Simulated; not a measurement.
Crystal: SiS2.

```xyz
6
Lattice="-2.7820 4.7725 2.7760 2.7820 -4.7725 2.7760 2.7820 4.7725 -2.7760" Properties=species:S:1:pos:R:3 pbc="T T T"
S     1.1618   -1.1282    2.7760
S     1.6202    5.9007    0.0000
S     1.6202    3.6443    2.7760
S     1.1618    1.1282    0.0000
Si    0.0000    0.0000    1.3880
Si    0.0000    0.0000    4.1640
```

Program: an electronic-structure code. Alike in all runs: task band structure; potentials or basis built-in PAW; no spin polarisation; cell as given.

Q: Order these runs on this cell by their band gap on the k mesh, lowest first.
A. level HSE06; k mesh 6 × 6 × 6; cutoff (eV) 420; smearing fermi-dirac 0.05 eV; points for each segment of the path 4
B. level PBE0; k mesh 4 × 4 × 4; cutoff (eV) 420; smearing fixed; level pbe0; run kind scf
C. level r2SCAN; k mesh 6 × 6 × 6; cutoff (eV) 500; smearing fixed; level r2scan; run kind scf
D. level LDA; k mesh 6 × 6 × 6; cutoff (eV) 420; smearing fixed; level lda; run kind scf

A: D (2.63 eV), C (3.23 eV), A (3.96 eV), B (4.69 eV).

Caveats: the k mesh misses the band edges, so the gap on the mesh is wider than the one along the path.

Not every run made on this cell is shown here.

Time and hardware: 4 timed runs behind this (inputs of 6 atoms) took 3.1 s to 3.9 min of wall time each, on 2 threads of AMD EPYC 7R13 (Zen 3), plus one NVIDIA H100 GPU for 2 of the runs. The hosts were shared, and the program was a development build.
